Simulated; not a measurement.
**ZrAu2: how the energy converges with the cutoff**

ZrAu2, I4/mmm, a = 3.570 Å, c = 8.831 Å. The structure is a Materials Project entry; whether it is the stable form wasn't checked. The program: PBE, PAW, cutoff varied, Γ-centred 16×16×16 mesh on 3 atoms, Gaussian smearing 0.10 eV; no spin polarisation. Single points at one geometry, the cutoff alone changed; ΔE is the energy at zero smearing over the run at 600 eV (runs within 0.3 meV/atom of it are left out). The runs up to 350 eV lie under the cutoff recommended for these PAW datasets.

| cutoff (eV) | ΔE (meV/atom) |
| --- | --- |
| 200 | 6853.21 |
| 250 | 887.84 |
| 300 | 85.41 |
| 350 | ? |
| 420 | 1.22 |

**Question.** Assume ΔE falls exponentially with the cutoff, fit y = ln ΔE against x, the cutoff in eV, to the other rows, and predict the missing value.

**Answer.** y = 8.832, 6.789, 4.447, 0.199. Means x = 292.5, y = 5.0668; Σ(Δx)² = 26675, ΣΔxΔy = -1047; the slope is their ratio. y = 16.54 − 0.03924 x, a factor of ten per 59 eV. At 350 eV this gives ΔE = 16.54 meV/atom. The run gave 6.34, a ratio of 2.61. Between neighbouring rows the decay runs from a factor of ten per 44 eV to one per 98 eV, so one exponential is only a rough guide. The fast fall gives way to a slow tail.

Cost: 7 of the runs behind this (PBE single point; inputs of 3 atoms) took 9.9 to 35 s of wall time each (median 16 s), on 2 threads (processor not recorded). The program was a development build.
